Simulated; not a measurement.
# LuP5 (P2_1/m): a single-point run

Wanted: a converged single-point run for LuP5 (P2_1/m), and a check of what comes out. The structure is shown as the input types it.

Method: DFT PBE, scalar-relativistic, plane waves, PAW.

2 further runs of the same task are left out: 2 that didn't finish.

### Step 1. The starting structure

The structure is monoclinic, space group P2_1/m (No. 11). Conventional cell: a = 4.907 Å, b = 9.324 Å, c = 5.297 Å, α = 90.00°, β = 102.40°, γ = 90.00°. Lu (site symmetry m) has 8 P at 2.87 to 2.99 Å as nearest neighbours. Around P (site symmetry m) lie 2 P at 2.22 Å and 2 Lu at 2.89 to 2.99 Å. P (site symmetry 1) has 4 P at 2.18 to 2.91 Å and 1 Lu at 2.87 Å as nearest neighbours. P (site symmetry 1) is surrounded by 2 P at 2.18 to 2.22 Å and 2 Lu at 2.92 to 2.95 Å.

As a file:

```
Lu P
1.0
     4.90677    0.00000    0.00336
     0.00000    9.32418    0.00000
    -1.14076    0.00000    5.17236
Lu P
2 10
Direct
  0.00074 0.75000 0.34582
  0.99926 0.25000 0.65418
  0.26784 0.75000 0.88814
  0.73216 0.25000 0.11186
  0.61684 0.59401 0.95745
  0.38316 0.09401 0.04255
  0.38316 0.40599 0.04255
  0.61684 0.90599 0.95745
  0.71852 0.52794 0.59410
  0.28148 0.02794 0.40590
  0.28148 0.47206 0.40590
  0.71852 0.97206 0.59410
```

### Step 2. The calculation

input.yaml

```yaml
crystal:
  lattice:
    - [4.9067685892, 0.0, 0.0033605986]
    - [0.0, 9.3241808683, 0.0]
    - [-1.1407639301, 0.0, 5.172360996]
  atoms:
    - { symbol: Lu, position: [1.0007406336, 0.75, 0.3458151647] }
    - { symbol: Lu, position: [-0.0007406336, 0.25, 0.6541848353] }
    - { symbol: P, position: [0.267835963, 0.75, 0.8881386999] }
    - { symbol: P, position: [0.732164037, 0.25, 0.1118613001] }
    - { symbol: P, position: [0.616841613, 0.5940133813, 0.957445254] }
    - { symbol: P, position: [0.383158387, 0.0940133813, 0.042554746] }
    - { symbol: P, position: [0.383158387, 0.4059866187, 0.042554746] }
    - { symbol: P, position: [0.616841613, 0.9059866187, 0.957445254] }
    - { symbol: P, position: [0.7185179942, 0.5279401497, 0.5941031258] }
    - { symbol: P, position: [0.2814820058, 0.0279401497, 0.4058968742] }
    - { symbol: P, position: [0.2814820058, 0.4720598503, 0.4058968742] }
    - { symbol: P, position: [0.7185179942, 0.9720598503, 0.5941031258] }
basis:
  ecutwfc: 420
  ecutrho_ratio: 4
kpoints:
  mp_grid: { grid: [6, 4, 6] }
hamiltonian:
  xc: pbe
scf:
  occupations: { method: fixed }
  max_iter: 100
output:
  forces: true
  stress: true
```

Started as:

```
$ dft run input.yaml --threads 4 --pin off --max-ram 8192MiB --backend cpu --events-out ev --progress --plain --runs-dir out
```

Q: Will this input give a usable result? If not, why, and what should change?

The run converged and reported no error. Convergence says nothing about whether the input makes sense.

Fixed occupations are right only where a gap separates filled from empty bands at every k-point. This system has one (0.18 eV on the mesh), so they are sound here.

The occupations need no remedy; a run with other occupations serves as a check.

Run times: of two timed runs behind this (inputs of 12 atoms), the shorter needed 15 s of wall time and the longer 1.7 min, on 4 threads of Arm Neoverse V1. Among them: PBE single point, 1.7 min. The hosts were shared, and the program was a development build.
